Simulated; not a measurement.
# InAg3: properties at the relaxed cell

One table from this session's results is given with a row withheld; the runs are named, their logs left out.

Computed with an electronic-structure code (DFT PBE, scalar-relativistic, plane waves, PAW, unless a step's input says otherwise).

1 further run of the same task is left out (set aside as unsound or not needed).

## The system as given

Symmetry: Pm-3m, No. 221, cubic system. Conventional cell: a = 4.235 Å, b = 4.235 Å, c = 4.235 Å, α = 90.00°, β = 90.00°, γ = 90.00°. In (site symmetry m-3m) is surrounded by 12 Ag at 2.99 Å. Around Ag (site symmetry 4/mmm) lie 8 Ag at 2.99 Å and 4 In at 2.99 Å.

As a file:

```xyz
4
Lattice="4.2349 0.0000 0.0000 0.0000 4.2349 0.0000 0.0000 0.0000 4.2349" Properties=species:S:1:pos:R:3 pbc="T T T"
In    0.0000    0.0000    0.0000
Ag    0.0000    2.1175    2.1175
Ag    2.1175    0.0000    2.1175
Ag    2.1175    2.1175    0.0000
```

It is the result of an earlier relaxation at this level (volume 18.99 Å³/atom; gap on the mesh: none (metal)).

Set-up of the first run:

File input.yaml:

```yaml
crystal:
  lattice:
    - [4.2349243909, 0.0, 0.0]
    - [0.0, 4.2349243909, 0.0]
    - [0.0, 0.0, 4.2349243909]
  atoms:
    - { symbol: In, position: [0.0, 0.0, 0.0] }
    - { symbol: Ag, position: [0.0, 0.5, 0.5] }
    - { symbol: Ag, position: [0.5, 0.0, 0.5] }
    - { symbol: Ag, position: [0.5, 0.5, 0.0] }
basis:
  ecutwfc: 420
kpoints:
  mp_grid: { grid: [10, 10, 10] }
  band_path:
    path:
      - [[0.0, 0.0, 0.0], [0.0, 0.5, 0.0], [0.5, 0.5, 0.0], [0.0, 0.0, 0.0], [0.5, 0.5, 0.5], [0.0, 0.5, 0.0]]
      - [[0.5, 0.5, 0.5], [0.5, 0.5, 0.0]]
    npoints: 14
hamiltonian:
  xc: pbe
scf:
  occupations: { method: gaussian, width: 0.1 }
  n_extra_bands: 10
output:
  forces: true
  stress: true
  eigenvalues: true
  populations: true
  dos: { projected: true, de: 0.02, nscf_kmesh: { grid: [15, 15, 15] } }
  bader: true
  write_density: true
  write_potential: true
  elf: true
  volumetric_format: npy
```

The run is started by

```bash
> dft run input.yaml --threads 1 --pin off --max-ram 2560MiB --backend cpu --events-out ev --progress --plain --runs-dir out
```

Steps of the session up to this table: Static run: bands, density of states and charges; Back to the database's cell; The cell scaled to 0.97 of its volume; Volume × 1.03; Point at V/V0 = 0.94; Volume × 1.06; The cell scaled to 0.91 of its volume; Point at V/V0 = 1.10; The cell scaled to 0.88 of its volume.

One table of the session follows, with a row left open; its other results are not shown here.

It belongs to the step «Energy against volume». 

```
volume (Å³/atom)  energy above the lowest point (meV/atom)  pressure (GPa)
          16.709                                      89.6           14.71
          17.279                                         ?               ?
          17.849                                      19.0            5.80
          18.418                                       4.4            2.59
          18.988                                       0.0            0.00
          19.558                                       3.9           -2.14
          20.127                                      14.8           -3.91
          20.887                                      38.1           -5.77
```

**Question.** Estimate the row for volume (Å³/atom) = 17.279.

Worked estimate for «energy above the lowest point (meV/atom)». A straight line through the neighbours (16.709, 89.6) and (17.849, 19.0) gives 89.6 + (19.0 − 89.6) × (17.279 − 16.709) / (17.849 − 16.709) = 54.3; a parabola fitted to 3 rows on both sides gives 47.4.

**Answer.** energy above the lowest point (meV/atom): 46.4; pressure (GPa): 9.79. In «energy above the lowest point (meV/atom)» the line misses by +7.9 and the parabola by +1.0.

Caveats from the session: The projections leave out shells that the potentials don't hold, such as empty d states.

Wall time of the runs with 4 atoms in the input, where recorded: PBE single point (9 runs), 8.1 to 61 s each; PBE cell relaxation, 74 s. They ran on one thread (processor not recorded). The times give a sense of scale, and aren't a controlled comparison. The program was a development build.
